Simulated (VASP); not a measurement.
NaCN:

```
Na N C
1.0
    -1.84283    2.80521    2.41487
     1.84283   -2.80521    2.41487
     1.84283    2.80521   -2.41487
Na N C
1 1 1
Cartesian
  0.0000 0.0000 0.0551
  1.8428 0.0000 1.7988
  0.0000 2.8052 0.5609
```

The cell comes from a database or a generator and needn't be the stable form of this composition.

- Program: VASP 6.6.1
- Task: relaxation of cell and atoms
- Functional: PBE
- Dispersion: D3(BJ)
- Potentials or basis: VASP PAW PBE potentials, release 64 (Na_pv, N, C)
- Cutoff: 600 eV
- k mesh: 9 × 9 × 9
- Occupations: fermi-dirac, width 0.05 eV
- Spin: no spin polarisation

At the start: pressure -0.4 GPa; volume 16.64 Å³/atom.

Q: Where does the relaxation end?

A: Over 23 steps the energy falls by 3.2 meV/atom and the volume is 15.76 Å³/atom (-5.3 %); space group Imm2 (No. 44, to 0.05 Å).

Step by step:
```csv
step,energy change (eV),largest force (eV/Å),pressure (GPa),volume (Å³)
1,0.0000,0.2072,-0.43,49.93
2,0.0118,1.7333,-2.66,49.61
3,-0.0005,0.1938,-0.81,49.88
4,-0.0027,0.1750,-0.71,49.51
5,-0.0074,0.1261,-0.36,48.41
6,-0.0036,0.1036,0.74,46.23
7,-0.0077,0.0936,-0.15,47.75
8,-0.0077,0.0939,-0.01,47.51
9,-0.0077,0.0949,-0.07,47.58
10,-0.0066,0.5932,0.76,47.56
11,-0.0078,0.0609,0.12,47.58
12,-0.0082,0.0543,0.07,47.59
13,-0.0089,0.0381,-0.02,47.63
14,-0.0091,0.0100,-0.25,47.71
15,-0.0092,0.0216,-0.19,47.68
16,-0.0093,0.0714,-0.25,47.61
17,-0.0093,0.0923,-0.26,47.59
18,-0.0093,0.0867,-0.24,47.58
19,-0.0093,0.0704,-0.21,47.53
20,-0.0094,0.0378,-0.13,47.45
21,-0.0095,0.0318,0.04,47.27
22,-0.0095,0.0256,0.03,47.29
23,-0.0095,0.0087,0.03,47.27
```

Final structure:
```yaml
crystal:
  lattice:
    - [-1.78563, 2.73203, 2.42217]
    - [1.78563, -2.73203, 2.42217]
    - [1.78563, 2.73203, -2.42217]
  atoms:
    - { symbol: Na, position: [0.01493, 0.01493, 0.00000] }
    - { symbol: N, position: [0.37098, 0.87098, 0.50000] }
    - { symbol: C, position: [0.61409, 0.11409, 0.50000] }
```

Caveat: the standard files for N, O and F lose accuracy on very short bonds.

Run time: the PBE+D3(BJ) cell relaxation behind this (3 atoms in its input) took 11 min on one MPI rank of AMD EPYC 9R45 (Zen 5). The command was `mpirun -np 1 vasp_std > vasp.out`. The host was shared with other jobs.
